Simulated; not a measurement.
**SrGaGe under changes of volume**

One of the cells (24.793 Å³/atom); the others are scaled copies at fixed shape and fractional positions:

```
Sr Ge Ga
1.0
     4.26941    0.00000    0.00000
    -2.13470    3.69741    0.00000
     0.00000    0.00000    4.71169
Sr Ge Ga
1 1 1
Direct
  0.00000 0.00000 0.00000
  0.66667 0.33333 0.50000
  0.33333 0.66667 0.50000
```

The cell comes from a database or a generator and needn't be the stable form of this composition.

* Program: an electronic-structure code
* Functional: PBE
* Potentials or basis: built-in PAW
* Cutoff: 420 eV (not typed: the program's choice for these potentials)
* k mesh: 7 × 7 × 6
* Occupations: fermi-dirac, width 0.05 eV
* Spin: no spin polarisation

```tsv
volume (Å³/atom)	energy over the lowest point (meV/atom)	pressure (GPa)
23.305	34.84	5.3
23.801	20.41	4.0
24.297	10.04	2.7
24.793	3.44	1.6
25.288	?	?
25.784	0.00	-0.4
26.280	2.48	-1.2
```

**Question.** What does the run at 25.288 Å³/atom give?

**Answer.** Energy over the lowest point 0.21 meV/atom; pressure 0.6 GPa.

Worked out: A Birch-Murnaghan fit of order 3 (a polynomial in V^(-2/3)) to the other rows has its minimum at 25.57 Å³/atom with B0 = V·E''(V) = 47 GPa and B' = 4.3 at fixed shape and positions, which overstates the stiffness. It gives 0.21 meV/atom at 25.288 Å³/atom, against the run's 0.21, and -dE/dV = 0.5 GPa, against 0.6.

Energies are extrapolated to zero smearing.

Cost: 7 timed runs behind this (PBE single point; inputs of 3 atoms) took 3.4 to 5.7 s of wall time each (median 4.4 s), on 2 threads of Arm Neoverse V1. Launch command: `dft run input.yaml --threads 2 --pin off --max-ram 5120MiB --backend cpu --events-out ev --progress --plain --runs-dir out`. The hosts were shared, so the times are rough. The program was a development build.
